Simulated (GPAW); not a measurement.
# NbRh (P4/mmm) in GPAW: single point with PBE

Aim: the single point of NbRh with PBE.

Program: GPAW 26.7.0. These are calculated values, not measurements. Logs are shortened: lines on timing, memory, paths and dates and some standing lists are left out, and cuts for length are marked. The log counts tension as positive stress, the text compression.

**1. The structure**

The structure is tetragonal, space group P4/mmm (No. 123). Conventional cell: a = 2.842 Å, b = 2.842 Å, c = 3.809 Å, α = 90.00°, β = 90.00°, γ = 90.00°. Rh (site symmetry 4/mmm) has 8 Nb at 2.77 Å and 4 Rh at 2.84 Å as nearest neighbours. Around Nb (site symmetry 4/mmm) lie 8 Rh at 2.77 Å and 4 Nb at 2.84 Å.

**2. Single point, PBE**

Input file run.py:

```python
from ase.dft.bandgap import bandgap
from ase.io import read, write
from ase.units import GPa
from gpaw import GPAW, PW

atoms = read('NbRh.xyz')

calc = GPAW(mode=PW(450),
            xc='PBE',
            kpts={'size': (8, 8, 6), 'gamma': True},
            occupations={'name': 'fermi-dirac', 'width': 0.05},
            nbands=27,
            maxiter=120,
            txt='gpaw.txt')
atoms.calc = calc
energy = atoms.get_potential_energy()
forces = atoms.get_forces()
stress = atoms.get_stress()
calc.write('gs.gpw')
write('result.traj', atoms)
print(f'Energy: {energy:.6f} eV')
print('Forces (eV/A):')
print(forces.round(4))
print('Stress (GPa):', (stress / GPa).round(3))
print('Fermi level:', round(calc.get_fermi_level(), 4), 'eV')
print(f'Gap: {bandgap(calc)[0]:.4f} eV, direct: {bandgap(calc, direct=True)[0]:.4f} eV')
```

Input file NbRh.xyz:

```xyz
2
Lattice="2.8420000000 0.0000000000 0.0000000000 0.0000000000 2.8420000000 0.0000000000 0.0000000000 0.0000000000 3.8090000000" Properties=species:S:1:pos:R:3 pbc="T T T"
Rh     1.4210000000      1.4210000000      1.9045000000
Nb     0.0000000000      0.0000000000      0.0000000000
```

Potentials or basis: GPAW PAW data sets (gpaw-data 1.2.1), pw.

On the command line:

```
> OMP_NUM_THREADS=1 python run.py
```

gpaw.txt:

```text
__  _  _
 | _ |_)|_||  |
 |__||  | ||/\| - 26.7.0

Input parameters:
  mode=PW(ecut=450.00000000000006),
  kpts=MonkhorstPack(size=(8, 8, 6), gamma=True),
  maxiter=120,
  nbands=27,
  occupations=Occupations(name='fermi-dirac', width=0.05),
  xc=XC(name='PBE')

Diagonalizing LCAO Hamiltonian
Converting LCAO to pw mode
   .------.
  /|      |
 * |      |
 | | Rh   |
 | |      |
 | .------.
 |/      /
 Nb-----*

Atoms  # Å, Bohr magnetons
|   | symbol |        x |        y |        z |    initial magnetic moments |
|---|--------|----------|----------|----------|-----------------------------|
| 0 |     Rh | 1.421000 | 1.421000 | 1.904500 | ( 0.0000,  0.0000,  0.0000) |
| 1 |     Nb | 0.000000 | 0.000000 | 0.000000 | ( 0.0000,  0.0000,  0.0000) |

Unit cell  # Å
| periodic |        x |        y |        z |  lengths |    angles |
|----------|----------|----------|----------|----------|-----------|
|      yes | 2.842000 | 0.000000 | 0.000000 | 2.842000 | 90.000000 |
|      yes | 0.000000 | 2.842000 | 0.000000 | 2.842000 | 90.000000 |
|      yes | 0.000000 | 0.000000 | 3.809000 | 3.809000 | 90.000000 |

Number of symmetries: 16
Symmetry operations  # r_c * U_cc + t_c -> r_c
|    | kind |            matrix            |
|----|------|------------------------------|
|  0 |  E   |  1, 0, 0,  0, 1, 0,  0, 0, 1 |
|  1 |  σ   |  1, 0, 0,  0, 1, 0,  0, 0,-1 |
|  2 |  σ   |  1, 0, 0,  0,-1, 0,  0, 0, 1 |
|  3 |  C2  |  1, 0, 0,  0,-1, 0,  0, 0,-1 |
|  4 |  σ   |  0, 1, 0,  1, 0, 0,  0, 0, 1 |
|  5 |  C2  |  0, 1, 0,  1, 0, 0,  0, 0,-1 |
|  6 |  C4  |  0, 1, 0, -1, 0, 0,  0, 0, 1 |
|  7 |  S4  |  0, 1, 0, -1, 0, 0,  0, 0,-1 |
|  8 |  C4  |  0,-1, 0,  1, 0, 0,  0, 0, 1 |
|  9 |  S4  |  0,-1, 0,  1, 0, 0,  0, 0,-1 |
| 10 |  σ   |  0,-1, 0, -1, 0, 0,  0, 0, 1 |
| 11 |  C2  |  0,-1, 0, -1, 0, 0,  0, 0,-1 |
| 12 |  σ   | -1, 0, 0,  0, 1, 0,  0, 0, 1 |
| 13 |  C2  | -1, 0, 0,  0, 1, 0,  0, 0,-1 |
| 14 |  C2  | -1, 0, 0,  0,-1, 0,  0, 0, 1 |
| 15 |  i   | -1, 0, 0,  0,-1, 0,  0, 0,-1 |

BZ-sampling:
  Number of BZ points: 384
  Number of IBZ points: 60

  Monkhorst-Pack size: [8, 8, 6]
  Monkhorst-Pack shift: [0.0625, 0.0625, 0.08333333333333333]

K-points  # in reciprocal-cell coordinates
|     |                                coordinates |     weight |
|-----|--------------------------------------------|------------|
|   0 | (  0.00000000,   0.00000000,   0.00000000) | 0.00260417 |
|   1 | (  0.00000000,   0.00000000,   0.16666667) | 0.00520833 |
|   2 | (  0.00000000,   0.00000000,   0.33333333) | 0.00520833 |
|   3 | (  0.00000000,   0.00000000,   0.50000000) | 0.00260417 |
|   4 | (  0.12500000,   0.00000000,   0.00000000) | 0.01041667 |
|   5 | (  0.12500000,   0.00000000,   0.16666667) | 0.02083333 |
|   6 | (  0.12500000,   0.00000000,   0.33333333) | 0.02083333 |
|   7 | (  0.12500000,   0.00000000,   0.50000000) | 0.01041667 |
|   8 | (  0.12500000,   0.12500000,   0.00000000) | 0.01041667 |
|   9 | (  0.12500000,   0.12500000,   0.16666667) | 0.02083333 |
| ... |                                            |            |
|  59 | (  0.50000000,   0.50000000,   0.50000000) | 0.00260417 |

Plane wave coefficients: 688
Cutoff: 450.00000000000006 eV

Spin-components: 1 (collinear spins)
Bands:           27
Projectors:      12
Spin-degeneracy: 2
Datatype:        complex128

Parallelization:
  kpt:    1
  domain: 1
  band:   1

Density:
  Valence electrons: 28.0
  Components: 1
  Grid points: [14 14 20]
  Charge: 0.0  # |e|

Potential:
  Grid points: [14 14 20]

species:
  Rh:
    name:    Rhodium
    Z:       45.0
    valence: 15
    core:    30
    charge:  0.0  # [|e|]
    compensation charges:
      type: gauss
      rc: 0.38  # [Å]
      lmax: 2
    cutoffs:
      filter: 2.48  # [Å]
      core: 2.35  # [Å]
    projectors
    | kind |    occ | energy [eV] | rcut [Å] |
    |------|--------|-------------|----------|
    |   5s |  1.000 |      -4.297 |    1.270 |
    |   4p |  6.000 |     -50.429 |    1.381 |
    |   5p |  0.000 |      -0.852 |    1.381 |
    |   4d |  8.000 |      -5.942 |    1.244 |
    |    s |        |      22.915 |    1.270 |
    |    d |        |      21.270 |    1.244 |

    Using partial waves for Rh as LCAO basis

  Nb:
    name:    Niobium
    Z:       41.0
    valence: 13
    core:    28
    charge:  0.0  # [|e|]
    compensation charges:
      type: gauss
      rc: 0.40  # [Å]
      lmax: 2
    cutoffs:
      filter: 2.35  # [Å]
      core: 1.51  # [Å]
    projectors
    | kind |    occ | energy [eV] | rcut [Å] |
    |------|--------|-------------|----------|
    |   4s |  2.000 |     -58.361 |    1.323 |
    |   5s |  1.000 |      -3.980 |    1.323 |
    |   4p |  6.000 |     -34.526 |    1.323 |
    |   5p |  0.000 |      -1.111 |    1.323 |
    |   4d |  4.000 |      -3.041 |    1.244 |
    |    d |        |      24.171 |    1.244 |

    Using partial waves for Nb as LCAO basis

Reference energy: -234040.794789  # eV

eigensolver:
  PPCG
  Converge bands: occupied
  niter=2

density mixing:
  MSR1-Mixer
  Pratt-step length: 0.05
  Maximum mixing coefficient: 0.75
  Old densities: 10
  SVD Regularization: 0.005
  Good broyden scale: 1.0
  Trust region scale: 1.0
  Backstep threshold: 4.0
  History deletion threshold: 6.0
  Fourier metric: weight=20.0, sigma=0.015

occupation numbers:
  Fermi-Dirac:
    width: 0.0500  # eV

poisson solver:
  ecut: 3600.0000000000005  # eV

xc functional:
  name: PBE with 2 nearest neighbor stencil

convergence criteria:
- Maximum [total energy] change in last 3 cyles: 0.0005 eV / valence electron
- Maximum integral of absolute [dens]ity change: 0.0001 electrons / valence electron
- Maximum integral of absolute [eigenst]ate change: 4e-08 eV^2 / valence electron
maximum number of iterations: 120

SCF iterations
|iter     | |      energy | eigst |  dens |
|---------|-|-------------|-------|-------|
|iter:   1| |  -19.785490 | +0.10 |       |
|iter:   2| |  -19.544724 | -2.49 | -1.05 |
|iter:   3| |  -18.508482 | -1.56 | -1.09 |
|iter:   4| |  -18.590013 | -2.58 | -1.76 |
|iter:   5| |  -18.486772 | -3.04 | -1.66 |
|iter:   6| |  -18.486447 | -3.54 | -2.20 |
|iter:   7| |  -18.486479c| -5.34 | -3.15 |
|iter:   8| |  -18.486488c| -6.22 | -3.69 |
|iter:   9| |  -18.486488c| -7.03 | -4.04c|
|iter:  10| |  -18.486488c| -7.72c| -4.72c|

Converged in 10 steps
Energy contributions relative to reference atoms: (reference = -234040.794789)

Energy contributions:
  Kinetic:          -1.737179
  Coulomb:          -5.264370
  Zero:             -0.073409
  External:          0.000000
  Xc:              -11.403806
  Entropy:          -0.015450
  Spinorbit:         0.000000
  ----------------------------
  Free energy:     -18.494213
  Extrapolated:    -18.486488

dipole moment: (-10.403371, -10.403371, -13.943153)  # |e|*Ang

Fermi level: 12.197
Eigenvalues  # (at kpt = [0.000, 0.000, 0.000])
| band index |      eig [eV] | occ [0-2] |
|------------|---------------|-----------|
|          0 |       -42.694 |     2.000 |
|        ... |               |           |
|          6 |       -18.278 |     2.000 |
|          7 |         5.135 |     2.000 |
|          8 |         6.701 |     2.000 |
|          9 |         7.212 |     2.000 |
|         10 |         9.931 |     2.000 |
|         11 |         9.931 |     2.000 |
[... 8 lines left out ...]
|         20 |        24.380 |     0.000 |
|         21 |        26.279 |     0.000 |
|        ... |               |           |
|         26 |        33.711 |     0.000 |

No gap
No difference between direct/indirect transitions

Forces  # eV/Ang
|        x |       y |       z |
|----------|---------|---------|
| -0.00000 | 0.00000 | 0.00000 |  # Rh   0
|  0.00000 | 0.00000 | 0.00000 |  # Nb   1

Stress tensor  # eV/Ang^3
|         x |         y |         z |
|-----------|-----------|-----------|
| -0.042475 |  0.000000 |  0.000000 |
|  0.000000 | -0.042475 |  0.000000 |
|  0.000000 |  0.000000 | -0.044940 |

# Writing to gs.gpw (mode='')
```

It took 11 s on 1 thread of Intel Xeon 6975P-C (Granite Rapids), shared host; peak memory 0.16 GiB.

What came out:

* Free energy: -18.4942 eV
* Pressure: 6.9 GPa
* Band gap on the k mesh: none (metal or under the smearing width)

Levels at points of the mesh, in eV from the Fermi level:
```
           k point  band 11  band 12  band 13  band 14  band 15  band 16  band 17  band 18
(0.00, 0.00, 0.00)    -2.27    -2.27    -0.94    -0.69     1.17     4.14     4.14     4.37
(0.00, 0.00, 0.50)    -2.47    -1.54    -1.54    -1.49    -0.51     1.30     1.90     1.90
(0.50, 0.00, 0.00)    -2.92    -1.80    -1.59    -1.46    -1.31     1.22     2.59     2.79
(0.50, 0.00, 0.50)    -2.42    -2.39    -0.43     1.01     1.10     1.60     3.18     4.12
(0.50, 0.50, 0.00)    -4.90     0.55     1.36     3.39     3.39     3.68     3.68     3.84
(0.50, 0.50, 0.50)    -3.18    -1.91    -1.91    -1.33     0.55     2.73     6.00     8.72
```

Caveat: the cutoff is short for stress and forces, so pressures can be off by a GPa or more.
